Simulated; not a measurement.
The following input was run with an electronic-structure code.

```yaml
crystal:
  lattice:
    - [1.4050915614, 0.8112299912, 5.8988731688]
    - [-1.4050915614, 0.8112299912, 5.8988731688]
    - [0.0, -1.6224599824, 5.8988731688]
  atoms:
    - { symbol: Co, position: [0.5, 0.5, 0.5] }
    - { symbol: Pt, position: [0.0, 0.0, 0.0] }
    - { symbol: O, position: [0.8877632707, 0.8877632707, 0.8877632707] }
    - { symbol: O, position: [0.1122367293, 0.1122367293, 0.1122367293] }
basis:
  ecutwfc: 420
kpoints:
  mp_grid: { grid: [18, 18, 18] }
  band_path:
    path:
      - [[0.0, 0.0, 0.0], [0.5, 0.5, 0.5], [0.82072497, 0.17927503, 0.5]]
      - [[0.5, -0.17927503, 0.17927503], [0.5, 0.0, 0.0], [0.0, 0.0, 0.0], [0.33963751, -0.33963751, 0.0]]
      - [[0.66036249, 0.0, 0.33963751], [0.5, 0.0, 0.5], [0.0, 0.0, 0.0]]
    npoints: 14
hamiltonian:
  xc: pbesol
scf:
  occupations: { method: gaussian, width: 0.1 }
  n_extra_bands: 10
output:
  forces: true
  stress: true
  eigenvalues: true
  populations: true
  dos: { projected: true, de: 0.02, nscf_kmesh: { grid: [27, 27, 27] } }
  bader: true
  write_density: true
  write_potential: true
  elf: true
  volumetric_format: npy
```

Launched with
```bash
dft run input.yaml --threads 1 --pin off --max-ram 2560MiB --backend cpu --events-out ev --progress --plain --runs-dir out
```

These are results of an electronic-structure code, DFT PBEsol, scalar-relativistic, plane waves, PAW, not measurements.

Part of what the program printed, abridged (final results; tables in files aren't shown):

```
SCF 1 converged in 7 iterations: F = -18597.018161 eV  dr2 = 1.06e-8
SCF converged after 7 iterations
Free energy (F): -18597.018161 eV
Harris-Foulkes:  -18597.018161 eV  (|F-HF|=9.47e-9)
Internal energy: -18597.015091 eV  (E = F + TS)
E sigma→0 (E₀):  -18597.016626 eV
Entropy (-TS):   -0.003070 eV (-0.767 meV/atom)
Fermi energy:    16.810159 eV
--- Per-component energies (eV) ---
  E_band       = -463.653935
  E_kinetic    = 1438.604627
  E_local      = -5637.305371  (includes V_loc(G=0)·N_el)
  E_nonlocal   = 757.420191
  E_hartree    = 2257.299855
  E_xc         = -562.101554
  E_vxc        = -691.827457  (∫ρ·V_xc dr)
  E_paw        = -11101.620863  (= ΣΔE_a)
  E_vpaw       = -845.152500  (= ΣTr[D̂ρ^β])
  E_aug_tail   = 0.004898  (compensation charges beyond the density's cutoff)
  E_ewald      = -5749.862852
  E_core_change = 0.545976  (= ΣΔE_core)
  E_smearing   = -0.003070  (= −TS)
--- Forces (eV/Å), atoms counted from 1 ---
  atom   1  Co     0.00000000     0.00000000     0.00000000
  atom   2  Pt     0.00000000     0.00000000     0.00000000
  atom   3  O      0.00000000     0.00000000     0.00008861
  atom   4  O      0.00000000     0.00000000    -0.00008861
--- Stress (GPa, compression-positive) ---
       -0.007401       0.000000       0.000000
        0.000000      -0.007401       0.000000
        0.000000       0.000000      -0.002566
  P = ⅓ Tr σ = -0.0058 GPa (-0.058 kbar)
--- Band table (eV; the first three rows and the last of 580) ---
  k-point 0: bands = ["-81.9543", "-78.5841", "-42.0066", "-42.0066", "-41.9802", "-36.5435", "-35.7824", "-35.7824", "-4.9681", "-2.9268", "6.8646", "9.5828", "10.0795", "10.0795", "12.1093", "13.4059", "13.4059", "13.5845", "13.5845", "14.8920", "14.8920", "15.1988", "15.1988", "15.3384", "18.7478", "18.7478", "19.6870", "22.1911", "25.8404", "28.3030", "32.3710", "34.0426", "34.0426", "35.1347"]
  k-point 1: bands = ["-81.9537", "-78.5838", "-42.0092", "-42.0072", "-41.9798", "-36.5424", "-35.7917", "-35.7847", "-4.9298", "-2.9237", "6.9128", "9.6731", "9.9615", "10.0975", "12.2145", "13.1816", "13.2794", "13.5494", "13.6782", "14.8707", "14.9166", "15.1722", "15.2650", "15.3562", "18.6694", "18.7161", "19.7408", "22.3923", "25.9266", "28.4650", "32.4587", "33.6133", "34.1611", "34.9676"]
  k-point 2: bands = ["-81.9522", "-78.5831", "-42.0166", "-42.0090", "-41.9786", "-36.5392", "-35.8186", "-35.7914", "-4.8177", "-2.9153", "7.0510", "9.6838", "9.9296", "10.1491", "12.4140", "12.6883", "13.0068", "13.4287", "13.9136", "14.6624", "14.9315", "15.1894", "15.4264", "15.4581", "18.4693", "18.6276", "19.8808", "22.9306", "26.1798", "28.9200", "32.5369", "32.7138", "34.4769", "34.4982"]
  k-point 579: bands = ["-81.9543", "-78.5841", "-42.0066", "-42.0066", "-41.9802", "-36.5437", "-35.7824", "-35.7824", "-4.7069", "-3.3501", "8.5494", "9.2918", "10.0254", "10.2213", "10.2213", "12.7068", "12.7068", "13.5940", "13.5940", "14.9714", "14.9714", "16.0080", "16.1055", "16.1055", "18.2853", "18.2853", "20.9064", "21.2284", "25.3546", "28.3811", "32.4595", "34.7236", "34.7236", "36.5998"]
--- Löwdin populations: 4 sites ---
  site symbol q [e]
     0     Co     15.9876
     1     Pt     17.5494
     2      O      6.6245
     3      O      6.6245
  spilling = 0.004552 (of n_electrons = 47.000000)
--- Bader charges: 4 sites ---
  site symbol charge [e]  shift [e]
     0     Co      1.3343     0.0074
     1     Pt      0.4541     0.0007
     2      O     -0.8942     0.0041
     3      O     -0.8942     0.0041
  estimated error of the sums over rays = 3.0e-4 e
```

The run converged.

Time: 100 s on 1 thread of Intel(R) Xeon(R) 6975P-C (Granite Rapids), with other jobs on the host, peak memory 1.5 GiB.

Spin–orbit coupling is left out, which can shift energies with elements as heavy as these.